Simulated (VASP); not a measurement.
# GaAs (P6_3mc) in VASP: density of states with PBE

Aim: the density of states of GaAs with PBE.

Everything below comes from runs of VASP 6.6.1. Logs are shortened: lines on timing, memory, paths and dates and some standing lists are left out, and cuts for length are marked.

### 1 The structure

Symmetry: P6_3mc, No. 186, hexagonal system. The conventional cell has a = 4.049 Å, b = 4.049 Å, c = 6.673 Å, α = 90.00°, β = 90.00°, γ = 120.00°. Ga (site symmetry 3m) has 4 As at 2.48 to 2.50 Å as nearest neighbours. As (site symmetry 3m) has 4 Ga at 2.48 to 2.50 Å as nearest neighbours.

Measurements of this composition are mostly on another form, of space group No. 216.

### 2 Density of states, PBE

File POSCAR:

```
GaAs
1.0
    4.0492017750      0.0000000000      0.0000000000
   -2.0246008875      3.5067116022      0.0000000000
    0.0000000000      0.0000000000      6.6729782193
Ga As
2 2
Direct
    0.3333333333      0.6666666667      0.9999088536
    0.6666666667      0.3333333333      0.4999088536
    0.3333333333      0.6666666667      0.3740911464
    0.6666666667      0.3333333333      0.8740911464
```

File INCAR.step1:

```
PREC = Accurate ; ENCUT = 520
EDIFF = 1E-6 ; ISMEAR = 0
SIGMA = 0.02 ; LREAL = False
LASPH = True ; NELM = 100
ALGO = Fast ; ISIF = 2
LWAVE = False ; LCHARG = True
GGA = PE ; NBANDS = 26
```

File KPOINTS.step1:

```
Automatic mesh
0
Gamma
  12 12 6
```

File INCAR.step2:

```
PREC = Accurate ; ENCUT = 520
EDIFF = 1E-6 ; ISMEAR = -5
SIGMA = 0.02 ; LREAL = False
LASPH = True ; NELM = 100
ALGO = Fast ; ISIF = 2
LWAVE = False ; LCHARG = False
GGA = PE ; LORBIT = 11
NEDOS = 1001 ; ICHARG = 11
```

File KPOINTS.step2:

```
Automatic mesh
0
Gamma
  18 18 9
```

Potentials or basis: VASP PAW PBE potentials, release 64 (Ga_d, As).

Run with:

```sh
$ cat potpaw_PBE.64/Ga_d/POTCAR potpaw_PBE.64/As/POTCAR > POTCAR
$ cp INCAR.step1 INCAR
$ cp KPOINTS.step1 KPOINTS
$ mpirun -np 1 vasp_std > vasp.out
$ cp INCAR.step2 INCAR
$ cp KPOINTS.step2 KPOINTS
$ mpirun -np 1 vasp_std > vasp.out
```

OUTCAR:

```text
PREC = Accurate
   ENCUT = 520
   EDIFF = 1E-6
   ISMEAR = -5
   LREAL = False
   LASPH = True
   NELM = 100
   ISIF = 2
   GGA = PE
   LORBIT = 11
   ICHARG = 11

 ion  position               nearest neighbor table
   1  0.333  0.667  1.000-   4 2.48   4 2.48   4 2.48   3 2.50
   2  0.667  0.333  0.500-   3 2.48   3 2.48   3 2.48   4 2.50
   3  0.333  0.667  0.374-   2 2.48   2 2.48   2 2.48   1 2.50
   4  0.667  0.333  0.874-   1 2.48   1 2.48   1 2.48   2 2.50

  LATTYP: Found a hexagonal cell.
 ALAT       =     4.0492017750
 C/A-ratio  =     1.6479737465

  Lattice vectors:

 A1 = (   4.0492017750,   0.0000000000,   0.0000000000)
 A2 = (  -2.0246008875,   3.5067116022,   0.0000000000)
 A3 = (   0.0000000000,   0.0000000000,   6.6729782193)

Analysis of symmetry for initial positions (statically):
=====================================================================
 Subroutine PRICEL returns:
 Original cell was already a primitive cell.

 Routine SETGRP: Setting up the symmetry group for a
 hexagonal supercell.

 Subroutine GETGRP returns: Found 12 space group operations
 (whereof  6 operations were pure point group operations)
 out of a pool of 24 trial point group operations.

The static configuration has the point symmetry C_3v.
 The point group associated with its full space group is C_6v.

Analysis of symmetry for dynamics (positions and initial velocities):
=====================================================================
 Subroutine PRICEL returns:
 Original cell was already a primitive cell.

 Routine SETGRP: Setting up the symmetry group for a
 hexagonal supercell.

 Subroutine GETGRP returns: Found 12 space group operations
 (whereof  6 operations were pure point group operations)
 out of a pool of 24 trial point group operations.

The dynamic configuration has the point symmetry C_3v.
 The point group associated with its full space group is C_6v.

 Subroutine INISYM returns: Found 12 space group operations
 (whereof  6 operations are pure point group operations),
 and found     1 'primitive' translations

----------------------------------------------------------------------------------------

                                     Primitive cell

  volume of cell :      94.7522

  direct lattice vectors                    reciprocal lattice vectors
     4.049201775  0.000000000  0.000000000     0.246962255  0.142583724  0.000000000
    -2.024600888  3.506711602  0.000000000     0.000000000  0.285167448  0.000000000
     0.000000000  0.000000000  6.672978219     0.000000000  0.000000000  0.149858124

  length of vectors
     4.049201775  4.049201775  6.672978219     0.285167448  0.285167448  0.149858124

  position of ions in fractional coordinates (direct lattice)
     0.333333333  0.666666667  0.999908854
     0.666666667  0.333333333  0.499908854
     0.333333333  0.666666667  0.374091146
     0.666666667  0.333333333  0.874091146

  ion indices of the primitive-cell ions
   primitive index   ion index
                 1           1
                 2           2
                 3           3
                 4           4

----------------------------------------------------------------------------------------

 KPOINTS: Automatic mesh

Automatic generation of k-mesh.
 Grid dimensions read from file:
 generate k-points for:   18   18    9

 Generating k-lattice:

  Cartesian coordinates                     Fractional coordinates (reciprocal lattice)
     0.013720125  0.007921318  0.000000000     0.055555556  0.000000000  0.000000000
     0.000000000  0.015842636  0.000000000     0.000000000  0.055555556  0.000000000
     0.000000000  0.000000000  0.016650903     0.000000000  0.000000000  0.111111111

  Length of vectors
     0.015842636  0.015842636  0.016650903

  Shift w.r.t. Gamma in fractional coordinates (k-lattice)
     0.000000000  0.000000000  0.000000000

 TETIRR: Found   2805 inequivalent tetrahedra from    17496

 Subroutine IBZKPT returns following result:
 ===========================================

 Found    185 irreducible k-points:

 Following reciprocal coordinates:
            Coordinates               Weight
  0.000000  0.000000  0.000000      1.000000
  0.055556  0.000000  0.000000      6.000000
  0.111111  0.000000  0.000000      6.000000
  0.166667  0.000000  0.000000      6.000000
  0.222222 -0.000000  0.000000      6.000000
  0.277778  0.000000  0.000000      6.000000
[... 16 lines left out ...]
  0.333333  0.111111  0.000000     12.000000
  0.388889  0.111111  0.000000     12.000000
 [... further k-points ...]
   k-points           NKPTS =    185   k-points in BZ     NKDIM =    185   number of bands    NBANDS=     22
   number of dos      NEDOS =   1001   number of ions     NIONS =      4
   total plane-waves  NPLWV =  45000
   dimension x,y,z NGX =    30 NGY =   30 NGZ =   50
   dimension x,y,z NGXF=    60 NGYF=   60 NGZF=  100
   ions per type =               2   2
   NGX,Y,Z   is equivalent  to a cutoff of  12.32, 12.32, 12.46 a.u.
   NGXF,Y,Z  is equivalent  to a cutoff of  24.63, 24.63, 24.91 a.u.
 SYSTEM =  unknown system
   PREC   = accura    normal or accurate (medium, high low for compatibility)
   ISTART =      0    job   : 0-new  1-cont  2-samecut
   ICHARG =     11    charge: 1-file 2-atom 10-const
   ISPIN  =      1    spin polarized calculation?
   LNONCOLLINEAR =      F non collinear calculations
   LSORBIT =      F    spin-orbit coupling
   LASPH  =      T    aspherical Exc in radial PAW
   ENCUT  =  520.0 eV  38.22 Ry    6.18 a.u.   7.53  7.53 12.41*2*pi/ulx,y,z
   NELM   =    100;   NELMIN=  2; NELMDL=  0     # of ELM steps
   EDIFF  = 0.1E-05   stopping-criterion for ELM
   LREAL  =      F    real-space projection
   EDIFFG = 0.1E-04   stopping-criterion for IOM
   NSW    =      0    number of steps for IOM
   IBRION =     -1    ionic relax: 0-MD 1-quasi-New 2-CG
   NFREE  =      0    steps in history (QN), initial steepest desc. (CG)
   ISIF   =      2    stress and relaxation
   ISYM   =      2    0-nonsym 1-usesym 2-fastsym
   POTIM  = 0.5000    time-step for ionic-motion
   TEBEG  =    0.0;   TEEND  =   0.0 temperature during run
   PSTRESS=    0.0 pullay stress
   NELECT =      36.0000    total number of electrons
   NUPDOWN=      -1.0000    fix difference up-down
   EMIN   =  10.00;   EMAX   =-10.00  energy-range for DOS
   EFERMI =   0.00;   METHOD = LEGACY
   ISMEAR =    -5;   SIGMA  =   0.02  broadening in eV -4-tet -1-fermi 0-gaus
   EFERMI_NEDOS =   21; number of points for ismear=-14 and -15
   IALGO  =     68    algorithm
   IMIX   =      4    mixing-type and parameters
     AMIX     =   0.40;   BMIX     =  1.00
     AMIX_MAG =   1.60;   BMIX_MAG =  1.00
  volume/ion in A,a.u.               =      23.69       159.85
  Fermi-wavevector in a.u.,A,eV,Ry     =   1.185712  2.240671 19.128612  1.405913
  Thomas-Fermi vector in A             =   2.321900
   LORBIT       =     11    0 simple, 1 ext, 2 COOP (PROOUT), +10 PAW based schemes
   GGA     = PE    functional components
   LHFCALC =     F    Hartree Fock is set to
   AEXX    =    0.0000 exact exchange contribution
   IVDW    =     0    specifies the selected vdW correction
   LEPSILON=     F    determine dielectric tensor
   LRPA    =     F    only Hartree local field effects (RPA)
 non-spin polarized calculation
 RMM-DIIS sequential band-by-band and
 Fermi weights with tetrahedron method with Bloechl corrections
  energy-cutoff  :      520.00
  volume of cell :       94.75
 maximum number of plane-waves:      2587

 number of electron      35.9999988 magnetization

 Free energy of the ion-electron system (eV)
  ---------------------------------------------------
  ext. energy  EPLUGINS =         0.00000000
  ---------------------------------------------------
  free energy    TOTEN  =       -16.50220884 eV

  energy without entropy =      -16.50220884  energy(sigma->0) =      -16.50220884

 E-fermi :   3.6042     XC(G=0):  -9.3706

 val. band max:        3.5870554747   @ k =   0.0000   0.0000   0.0000
 cond. band min:       3.7637775754   @ k =   0.0000   0.0000   0.0000
 fundamental gap:      0.1767221007
 Fermi energy:         3.6042047389

 k-point     1 :       0.0000    0.0000    0.0000
  band No.  band energies     occupation
      1     -11.3016      2.00000
      2     -11.2370      2.00000
      3     -11.2344      2.00000
      4     -11.2344      2.00000
      5     -11.2237      2.00000
      6     -11.2237      2.00000
[... 14 lines left out ...]
     21       7.0670      0.00000
     22       7.0793      0.00000

 k-point     2 :       0.0556    0.0000    0.0000
  band No.  band energies     occupation
      1     -11.3025      2.00000
      2     -11.2372      2.00000
      3     -11.2359      2.00000
      4     -11.2338      2.00000
      5     -11.2229      2.00000
      6     -11.2229      2.00000
[... 14 lines left out ...]
     21       7.0019      0.00000
     22       7.1424      0.00000

 k-point     3 :       0.1111    0.0000    0.0000
  band No.  band energies     occupation
      1     -11.3051      2.00000
      2     -11.2434      2.00000
      3     -11.2344      2.00000
      4     -11.2320      2.00000
      5     -11.2207      2.00000
      6     -11.2206      2.00000
[... 14 lines left out ...]
     21       6.9406      0.00000
     22       7.3471      0.00000

 k-point     4 :       0.1667    0.0000    0.0000
  band No.  band energies     occupation
      1     -11.3090      2.00000
      2     -11.2531      2.00000
      3     -11.2319      2.00000
      4     -11.2294      2.00000
      5     -11.2173      2.00000
      6     -11.2171      2.00000
[... 14 lines left out ...]
     21       7.1712      0.00000
     22       7.7016      0.00000

 k-point     5 :       0.2222   -0.0000    0.0000
  band No.  band energies     occupation
      1     -11.3137      2.00000
      2     -11.2646      2.00000
      3     -11.2290      2.00000
      4     -11.2265      2.00000
      5     -11.2133      2.00000
      6     -11.2128      2.00000
[... 14 lines left out ...]
     21       7.6159      0.00000
     22       7.7988      0.00000

 k-point     6 :       0.2778    0.0000    0.0000
  band No.  band energies     occupation
      1     -11.3185      2.00000
      2     -11.2766      2.00000
      3     -11.2260      2.00000
      4     -11.2238      2.00000
      5     -11.2091      2.00000
      6     -11.2083      2.00000
[... 14 lines left out ...]
     21       7.6160      0.00000
     22       8.0518      0.00000

 k-point     7 :       0.3333    0.0000    0.0000
  band No.  band energies     occupation
      1     -11.3228      2.00000
      2     -11.2876      2.00000
      3     -11.2234      2.00000
      4     -11.2217      2.00000
      5     -11.2054      2.00000
      6     -11.2041      2.00000
[... 324 lines left out ...]
      6     -11.2117      2.00000
[... 14 lines left out ...]
     21       7.1303      0.00000
     22       7.8281      0.00000

 k-point    21 :       0.2222    0.1111    0.0000
  band No.  band energies     occupation
      1     -11.3190      2.00000
      2     -11.2796      2.00000
      3     -11.2248      2.00000
      4     -11.2236      2.00000
      5     -11.2084      2.00000
      6     -11.2078      2.00000
[... 14 lines left out ...]
     21       7.5185      0.00000
     22       7.7716      0.00000

 k-point    22 :       0.2778    0.1111    0.0000
  band No.  band energies     occupation
      1     -11.3225      2.00000
      2     -11.2898      2.00000
      3     -11.2229      2.00000
      4     -11.2210      2.00000
      5     -11.2053      2.00000
      6     -11.2041      2.00000
[... 14 lines left out ...]
     21       7.2832      0.00000
     22       8.1623      0.00000

 k-point    23 :       0.3333    0.1111    0.0000
  band No.  band energies     occupation
      1     -11.3249      2.00000
      2     -11.2982      2.00000
      3     -11.2217      2.00000
      4     -11.2189      2.00000
      5     -11.2029      2.00000
      6     -11.2011      2.00000
[... 14 lines left out ...]
     21       7.0405      0.00000
     22       8.2813      0.00000

 k-point    24 :       0.3889    0.1111    0.0000
  band No.  band energies     occupation
      1     -11.3263      2.00000
      2     -11.3038      2.00000
      3     -11.2210      2.00000
      4     -11.2176      2.00000
      5     -11.2014      2.00000
      6     -11.1991      2.00000
[... 14 lines left out ...]
     21       6.8793      0.00000
     22       8.4102      0.00000

 [... further k-points ...]
[... 5 lines left out ...]
  --------------------------------------------------------------------------------------
  -------------------------------------------------------------------------------------
  Total        0.0094517      0.0094517      0.0235268      0.0000000      0.0000000      0.0000000
  in kB        0.1598207      0.1598207      0.3978183      0.0000000      0.0000000      0.0000000
  external PRESSURE =       0.2391533 kB  Pullay stress =       0.0000000 kB

 VOLUME and BASIS-vectors are now :
 -----------------------------------------------------------------------------
  energy-cutoff  :      520.00
  volume of cell :       94.75
      direct lattice vectors                 reciprocal lattice vectors
     4.049201775  0.000000000  0.000000000     0.246962255  0.142583724  0.000000000
    -2.024600888  3.506711602  0.000000000     0.000000000  0.285167448  0.000000000
     0.000000000  0.000000000  6.672978219     0.000000000  0.000000000  0.149858124

 POSITION                                       TOTAL-FORCE (eV/Angst)
 -----------------------------------------------------------------------------------
     -0.00000      2.33781      6.67237         0.000000      0.000000      0.002389
      2.02460      1.16890      3.33588        -0.000000     -0.000000      0.002389
     -0.00000      2.33781      2.49630         0.000000     -0.000000     -0.002389
      2.02460      1.16890      5.83279         0.000000     -0.000000     -0.002389
 -----------------------------------------------------------------------------------
    total drift:                               -0.000001     -0.000001     -0.000618

  FREE ENERGIE OF THE ION-ELECTRON SYSTEM (eV)
  ---------------------------------------------------
  free  energy   TOTEN  =       -16.5022088439 eV

  energy  without entropy=      -16.5022088439  energy(sigma->0) =      -16.50220884

 total charge

# of ion       s       p       d       tot
------------------------------------------
    1        0.881   0.755   9.986  11.623
    2        0.881   0.755   9.986  11.623
    3        1.213   1.566   0.028   2.806
    4        1.213   1.566   0.028   2.806
--------------------------------------------------
tot          4.188   4.641  20.029  28.858
```

Run time: 5.4 min. Hardware: 1 thread of Intel Xeon 6975P-C (Granite Rapids), shared host; peak memory 0.47 GiB.

Results:

```yaml
Valence_electrons_inside_the_program's_atomic_spheres: Ga 11.62; As 2.81
```

States per cell in windows of 1 eV (zero at the valence-band top; states under -8 eV left out):
| from (eV) | total | As3_p | As4_p | Ga1_p | Ga2_p | Ga1_s | Ga2_s |
| --- | --- | --- | --- | --- | --- | --- | --- |
| -8.0 | 0.00 | 0.00 | 0.00 | 0.00 | 0.00 | 0.00 | 0.00 |
| -7.0 | 1.91 | 0.14 | 0.14 | 0.02 | 0.02 | 0.38 | 0.38 |
| -6.0 | 1.21 | 0.09 | 0.09 | 0.02 | 0.02 | 0.19 | 0.19 |
| -5.0 | 0.52 | 0.05 | 0.05 | 0.02 | 0.02 | 0.06 | 0.06 |
| -4.0 | 1.87 | 0.23 | 0.23 | 0.13 | 0.13 | 0.05 | 0.05 |
| -3.0 | 2.68 | 0.39 | 0.39 | 0.21 | 0.21 | 0.03 | 0.03 |
| -2.0 | 3.04 | 0.51 | 0.51 | 0.24 | 0.24 | 0.01 | 0.01 |
| -1.0 | 0.72 | 0.14 | 0.14 | 0.05 | 0.05 | 0.00 | 0.00 |
| 0.0 | 0.01 | 0.00 | 0.00 | 0.00 | 0.00 | 0.00 | 0.00 |
| 1.0 | 1.55 | 0.09 | 0.09 | 0.07 | 0.07 | 0.14 | 0.14 |
| 2.0 | 2.10 | 0.16 | 0.16 | 0.10 | 0.10 | 0.18 | 0.18 |
| 3.0 | 2.46 | 0.15 | 0.15 | 0.20 | 0.20 | 0.08 | 0.08 |
| 4.0 | 1.73 | 0.11 | 0.11 | 0.16 | 0.16 | 0.04 | 0.04 |
| 5.0 | 0.17 | 0.01 | 0.01 | 0.02 | 0.02 | 0.00 | 0.00 |
| 6.0 | 0.00 | 0.00 | 0.00 | 0.00 | 0.00 | 0.00 | 0.00 |
